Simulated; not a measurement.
## MnGa4: pressure against volume

MnGa4, Im-3m, a = 5.596 Å. The structure is a Materials Project entry; whether it is the stable form wasn't checked. The program: PBE, PAW, 420 eV, Γ-centred 10×10×10 mesh on 5 atoms, Gaussian smearing 0.10 eV; collinear spin, largest moment 0.7 μB. Symmetry fixes shape and atoms, so the cell is only scaled; pressure is positive in compression.

```tsv
V (Å³/atom)	P (GPa)
15.423	15.77
15.949	10.77
16.475	?
17.001	3.01
17.527	0.03
18.052	-2.46
18.578	-4.53
19.279	-6.77
```

Question: Take V0 = 17.527 Å³/atom, count pressures from its P0 = 0.03 GPa, fit the third-order Birch–Murnaghan form to the other rows, and predict the missing pressure.

Answer: With the Eulerian strain f = ½[(V0/V)^(2/3) − 1] and y = (P − P0)/[3f(1 + 2f)^(5/2)], the form is the line y = B0 + 1.5 B0 (B0′ − 4) f. Rows (f, y): 0.04450, 95.3; 0.03246, 94.2; 0.01026, 92.0; -0.00974, 89.5; -0.01904, 88.0; -0.03077, 86.3. Means f = 0.004612, y = 90.883; Σ(Δf)² = 0.004416, ΣΔfΔy = 0.5251; the slope is their ratio. y = 90.33 + 118.9 f GPa, so B0 = 90.3 GPa and B0′ = 4 + 2 × (118.9)/(3 × 90.33) = 4.88. At V = 16.475, f = 0.02106, y = 92.83 and P = 6.53 GPa. The run gave 6.55 GPa, so the fit is 0.02 GPa too low, within the rms miss on the fitted rows (0.03 GPa). Note that the largest moment runs from 0.50 to 0.90 μB along the series.

The largest moment runs from 0.50 to 0.90 μB along the series, so B0 and B0′ hold the change of the moment too.

Only parallel moments were tried here.

Wall time of the runs with 5 atoms in the input, where recorded: PBE single point (7 runs), 67 to 76 s each on one thread of Intel Xeon at 2.5 GHz (Skylake/Cascade Lake); PBE cell relaxation, 4.3 min on one thread of Arm Neoverse N1. The times give a sense of scale, and aren't a controlled comparison. The hosts were shared, so the times are rough. The program was a development build.
